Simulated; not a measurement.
Input and command of a plane-wave DFT calculation:

```yaml
crystal:
  lattice:
    - [2.9033506418, 0.0, 0.0]
    - [-1.4516753209, 2.5143754119, 0.0]
    - [0.0, 0.0, 10.4353057136]
  atoms:
    - { symbol: Li, position: [0.0430537043, 0.0, 0.0] }
    - { symbol: Li, position: [0.0430537043, 0.0, 0.5] }
    - { symbol: Nb, position: [0.3333333333, 0.6666666667, 0.75] }
    - { symbol: Nb, position: [0.6666666667, 0.3333333333, 0.25] }
    - { symbol: O, position: [0.3333333333, 0.6666666667, 0.1231766292] }
    - { symbol: O, position: [0.6666666667, 0.3333333333, 0.6231766292] }
    - { symbol: O, position: [0.3333333333, 0.6666666667, 0.3768233708] }
    - { symbol: O, position: [0.6666666667, 0.3333333333, 0.8768233708] }
basis:
  ecutwfc: 500
kpoints:
  mp_grid: { grid: [12, 12, 4] }
hamiltonian:
  xc: r2scan
scf:
  occupations: { method: gaussian, width: 0.05 }
output:
  forces: true
  stress: true
  eigenvalues: true
  write_density: true
  write_potential: true
  elf: true
  volumetric_format: npy
```

```bash
dft run input.yaml --threads 2 --pin off --max-ram 5120MiB --backend cpu --events-out ev --progress --plain --runs-dir out
```

Processor: Intel(R) Xeon(R) 6975P-C (Granite Rapids), 2 threads, on a host shared with other jobs.

Q: How long does it run, and how much memory does it take?

A: About 20 s on 2 threads of Intel(R) Xeon(R) 6975P-C (Granite Rapids), with other jobs on the host, peak memory 0.74 GiB. It solves 36 bands at 129 k points (the mesh reduced by symmetry) with about 1911 plane waves, in 8 SCF iterations.
